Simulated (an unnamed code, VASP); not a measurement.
MgTe in VASP and in the unnamed code

```
CELL_PARAMETERS angstrom
0.00000 2.95365 2.95365
2.95365 0.00000 2.95365
2.95365 2.95365 0.00000
ATOMIC_POSITIONS crystal
Mg 0.00000 0.00000 0.00000
Te 0.50000 0.50000 0.50000
```

Alike in both runs: functional PBEsol; k mesh 10 × 10 × 10; occupations gaussian, width 0.02 eV; no spin polarisation.

The unnamed code relaxed the structure, and its values are those at the end. VASP's run is a single point on that final structure, the one shown.

```csv
,VASP,unnamed code
version,VASP 6.6.1,unnamed code
potentials or method,"VASP PAW PBE potentials, release 64 (Mg, Te)","scalar-relativistic, plane waves, PAW"
plane-wave cutoff (eV),520,420
valence electrons in the cell,8,26
```

VASP gave:

- gap on the k mesh at the Fermi level (eV): 0.43
- least direct gap on the mesh (eV): 2.24
- pressure (GPa): 0.0

Problem. Which values does the unnamed code return?

Solution. gap on the k mesh at the Fermi level (eV): 0.45; least direct gap on the mesh (eV): 2.24; pressure (GPa): 0.0.

The two sets of potentials don't hold the same shells in valence.

Caveats: the PAW data sets were made with another functional, which shifts forces and pressure a little (VASP); spin-orbit coupling is left out, which moves the levels of the heavy elements. A k mesh can miss the band edges.

Cost of the runs:

- unnamed code: 12 s of wall time on 1 thread (processor not recorded), started by `dft run input.yaml --threads 1 --pin off --max-ram 2560MiB --backend cpu --events-out ev --progress --plain --runs-dir out`.

Each run was timed once on a shared host, so it is rough. The unnamed code's time covers its whole relaxation, of 3 steps. The unnamed code was a development build. These times show the scale of the cost.
